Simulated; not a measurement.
FeB (Cmcm), DFT, LDA, PAW with the program's default frozen-core files, scalar-relativistic.

Command: `dft run input.yaml --threads 2 --pin off --max-ram 6144MiB --backend cpu --events-out ev --progress --plain --runs-dir out`

```yaml
crystal:
  lattice:
    - [1.45245122, -3.79189529, 0.0]
    - [1.45245122, 3.79189529, 0.0]
    - [0.0, 0.0, 2.92077102]
  atoms:
    - { symbol: Fe, position: [0.85423014, 0.14576986, 0.75], spin: 1.4, spin_axis: [0.0, 0.0, 1.0] }
    - { symbol: Fe, position: [0.14576986, 0.85423014, 0.25], spin: 1.4, spin_axis: [0.0, 0.0, 1.0] }
    - { symbol: B, position: [0.56660974, 0.43339026, 0.75] }
    - { symbol: B, position: [0.43339026, 0.56660974, 0.25] }
magnetization:
  noncollinear: true
  spin_spiral: { q: [0.0, 0.3, 0.0] }
kpoints:
  mp_grid: { grid: [10, 10, 10], shift: [0.0, 0.5, 0.0] }
scf:
  occupations: { method: fermi_dirac, width: 0.05 }
  max_iter: 60
  lower_state_search: "off"
hamiltonian:
  xc: lda
  pseudopotentials: { kind: paw }
output:
  eigenvalues: false
```

Output:

```
Error: inconsistent input (magnetization.spin_spiral, crystal.atoms[].spin_axis): no atom starts with a moment across z, which is what a spiral turns (a moment without a spin_axis starts along z); type a spin_axis across z, or at a slant to it for a cone
```

What is wrong with this input?

Moments along the rotation axis don't turn, so there is no spiral.

Timing: the run behind this (4 atoms in its input) lasted 0.04 s of wall time on 2 threads of Intel Xeon Platinum 8259CL (Skylake/Cascade Lake), with a peak memory of 0.064 GiB. The host was shared with other jobs. The program was a development build.
